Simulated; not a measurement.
Run this with the DFT code, driven from Python and show what comes out.

The script reads `ba3caru2o9.yaml`:
```yaml
crystal:
  lattice:
    - [5.901906, 0.0, 0.0]
    - [-2.950953, 5.111201, 0.0]
    - [0.0, 0.0, 7.286041]
  atoms:
    - { symbol: Ba, position: [0.666667, 0.333333, 0.32296] }
    - { symbol: Ba, position: [0.333333, 0.666667, 0.67704] }
    - { symbol: Ba, position: [0.0, 0.0, 0.0] }
    - { symbol: Ca, position: [0.0, 0.0, 0.5] }
    - { symbol: Ru, position: [0.333333, 0.666667, 0.165812] }
    - { symbol: Ru, position: [0.666667, 0.333333, 0.834188] }
    - { symbol: O, position: [0.821608, 0.178392, 0.686458] }
    - { symbol: O, position: [0.821608, 0.643216, 0.686458] }
    - { symbol: O, position: [0.356784, 0.178392, 0.686458] }
    - { symbol: O, position: [0.643216, 0.821608, 0.313542] }
    - { symbol: O, position: [0.178392, 0.356784, 0.313542] }
    - { symbol: O, position: [0.178392, 0.821608, 0.313542] }
    - { symbol: O, position: [0.5, 0.0, 0.0] }
    - { symbol: O, position: [0.0, 0.5, 0.0] }
    - { symbol: O, position: [0.5, 0.5, 0.0] }
kpoints:
  mp_grid: { kspacing: 0.3 }
hamiltonian:
  xc: lda
scf:
  occupations: { method: cold, width: 0.1 }
basis:
  ecutwfc: "470 eV"
output:
  forces: true
elastic:
  mode: relaxed_ion
```

`convert.py`
```python
"""Turn an input file for Ba3CaRu2O9 into a chain of calls."""

import dft as az


def main() -> None:
    job = az.Calculation.from_yaml("ba3caru2o9.yaml")
    print(job.to_python())


if __name__ == "__main__":
    main()
```

```console
$ python convert.py
(
    az.Lattice.of(((5.901906, 0.0, 0.0), (-2.950953, 5.111201, 0.0), (0.0, 0.0, 7.286041)))
    .atom("Ba", (0.666667, 0.333333, 0.32296))
    .atom("Ba", (0.333333, 0.666667, 0.67704))
    .atom("Ba", (0.0, 0.0, 0.0))
    .atom("Ca", (0.0, 0.0, 0.5))
    .atom("Ru", (0.333333, 0.666667, 0.165812))
    .atom("Ru", (0.666667, 0.333333, 0.834188))
    .atom("O", (0.821608, 0.178392, 0.686458))
    .atom("O", (0.821608, 0.643216, 0.686458))
    .atom("O", (0.356784, 0.178392, 0.686458))
    .atom("O", (0.643216, 0.821608, 0.313542))
    .atom("O", (0.178392, 0.356784, 0.313542))
    .atom("O", (0.178392, 0.821608, 0.313542))
    .atom("O", (0.5, 0.0, 0.0))
    .atom("O", (0.0, 0.5, 0.0))
    .atom("O", (0.5, 0.5, 0.0))
    .calculation()
    .basis(cutoff=470.0)
    .kpoints(spacing=0.3)
    .functional("lda")
    .occupations(method="cold", width=0.1)
    .elastic(mode="relaxed_ion")
    .forces()
)
```

The input is only written out: it wasn't run, and its settings aren't tested. The structure comes from a database and needn't be a stable phase.

The run behind this (15 atoms in its input) took 0.5 s of wall time on one thread of Arm Neoverse V1. The host was shared, so the time is rough. The program was a development build.
